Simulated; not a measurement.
CH3OH on a (100) slab of Si3N4 (P6_3/m (No. 176)), 10 planes, outer planes Si (top) and Si (bottom), its top face closed with F (H on the anions), its bottom face closed with F (H on the anions), 1 a cell of 44.4 Å², relaxed and still whole (its atoms last):

```yaml
crystal:
  lattice:
    - [5.82274, 0.00000, 0.00000]
    - [0.00000, 7.61868, 0.00000]
    - [0.00000, 0.00000, 28.55422]
  atoms:
    - { symbol: Si, position: [0.12554, 0.47095, 0.33659] }
    - { symbol: Si, position: [0.62554, 0.47095, 0.33659] }
    - { symbol: N, position: [0.37554, 0.00000, 0.35344] }
    - { symbol: N, position: [0.87554, 0.00000, 0.35344] }
    - { symbol: N, position: [0.37554, 0.36491, 0.35422] }
    - { symbol: N, position: [0.87554, 0.36491, 0.35422] }
    - { symbol: N, position: [0.12554, 0.67991, 0.36113] }
    - { symbol: N, position: [0.62554, 0.67991, 0.36113] }
    - { symbol: Si, position: [0.37554, 0.79014, 0.37681] }
    - { symbol: Si, position: [0.87554, 0.79014, 0.37681] }
    - { symbol: Si, position: [0.37554, 0.18080, 0.39024] }
    - { symbol: Si, position: [0.87554, 0.18080, 0.39024] }
    - { symbol: N, position: [0.12554, 0.18500, 0.42355] }
    - { symbol: N, position: [0.62554, 0.18500, 0.42355] }
    - { symbol: N, position: [0.37535, 0.81590, 0.43723] }
    - { symbol: N, position: [0.87517, 0.81236, 0.43710] }
    - { symbol: Si, position: [0.12524, 0.82352, 0.47059] }
    - { symbol: Si, position: [0.62545, 0.82337, 0.47063] }
    - { symbol: Si, position: [0.12533, 0.21180, 0.48431] }
    - { symbol: Si, position: [0.62537, 0.21223, 0.48426] }
    - { symbol: N, position: [0.37536, 0.32415, 0.50018] }
    - { symbol: N, position: [0.87541, 0.32296, 0.50120] }
    - { symbol: N, position: [0.12523, 0.63976, 0.50746] }
    - { symbol: N, position: [0.62534, 0.63991, 0.50761] }
    - { symbol: N, position: [0.12459, 0.00360, 0.50616] }
    - { symbol: N, position: [0.62625, 0.00393, 0.50604] }
    - { symbol: Si, position: [0.37519, 0.53314, 0.52299] }
    - { symbol: Si, position: [0.87541, 0.53351, 0.52267] }
    - { symbol: F, position: [0.12547, 0.48918, 0.28073] }
    - { symbol: F, position: [0.62567, 0.48917, 0.28073] }
    - { symbol: H, position: [0.37467, 0.01873, 0.31830] }
    - { symbol: H, position: [0.87464, 0.01859, 0.31830] }
    - { symbol: H, position: [0.07437, 0.98146, 0.54000] }
    - { symbol: H, position: [0.65745, 0.98358, 0.54080] }
    - { symbol: F, position: [0.37468, 0.51442, 0.57928] }
    - { symbol: F, position: [0.87608, 0.52099, 0.57957] }
    - { symbol: C, position: [0.96336, 0.00724, 0.63599] }
    - { symbol: O, position: [0.88227, 0.91050, 0.59633] }
    - { symbol: H, position: [0.85506, 0.98464, 0.66700] }
    - { symbol: H, position: [0.95457, 0.14665, 0.62661] }
    - { symbol: H, position: [0.14264, 0.97382, 0.64441] }
    - { symbol: H, position: [0.89037, 0.78526, 0.60302] }
```

Level of theory: DFT PBE+D3(BJ), scalar-relativistic, plane waves, PAW. Cutoff 420 eV; k points 3×2×1 on the computed 42-atom cell (Γ-centred); Gaussian smearing, width 0.05 eV; no spin polarisation. A dipole correction removes the field between periodic images along c.

It binds with 0.60 eV a molecule against the clean slab and the free molecule (no zero-point or thermal terms); its shortest contact is O–H 2.03 Å. Take first-order desorption with no barrier to adsorption, no reaction on the face and an assumed prefactor of 10^13 s⁻¹.

Q: How long does a molecule stay at 473 K?

A: τ = ν⁻¹·exp(E/k_BT) with k_BT = 0.0408 eV: E/k_BT = 14.7, so τ ≈ 2×10^-7 s. At about one hit a site a second (10⁻⁶ mbar) the coverage is near τ × 1 s⁻¹, so a layer needs roughly 4×10^0 mbar.

Q: Where does its peak lie in a desorption experiment heated at 2 K/s?

A: The peak obeys E/(k_B·T_p²) = (ν/β)·exp(−E/k_BT_p). Solving gives T_p ≈ 223 K (E/k_BT_p = 31.2). An error of 0.1 eV in E moves it by about 37 K, and larger molecules have larger prefactors, which lowers it.

Q: Is this physisorption or chemisorption?

A: The tightest contact, O–Si 3.56 Å, is 2.01 times the sum of covalent radii, and deformation and lateral interaction add up to +0.09 eV; about 0.02 e cross the plane between them. This is physisorption.

The molecule may also break up before it leaves, which wasn't tried.

Wall times, where recorded: PBE+D3(BJ) cell relaxation (14 atoms), 19 s; PBE+D3(BJ) single point (3 runs, 6 to 42 atoms), 6 to 38 s each; PBE+D3(BJ) relaxation (4 runs, 6 to 42 atoms), 30 s to 25 min each. They ran on 4 threads of various Arm Neoverse and Intel Xeon processors. Launch command of the longest: `dft run input.yaml --threads 4 --pin off --max-ram 10240MiB --backend cpu --events-out ev --progress --plain --runs-dir out`. The times give a sense of scale, and aren't a controlled comparison. The hosts were shared, and the program was a development build.
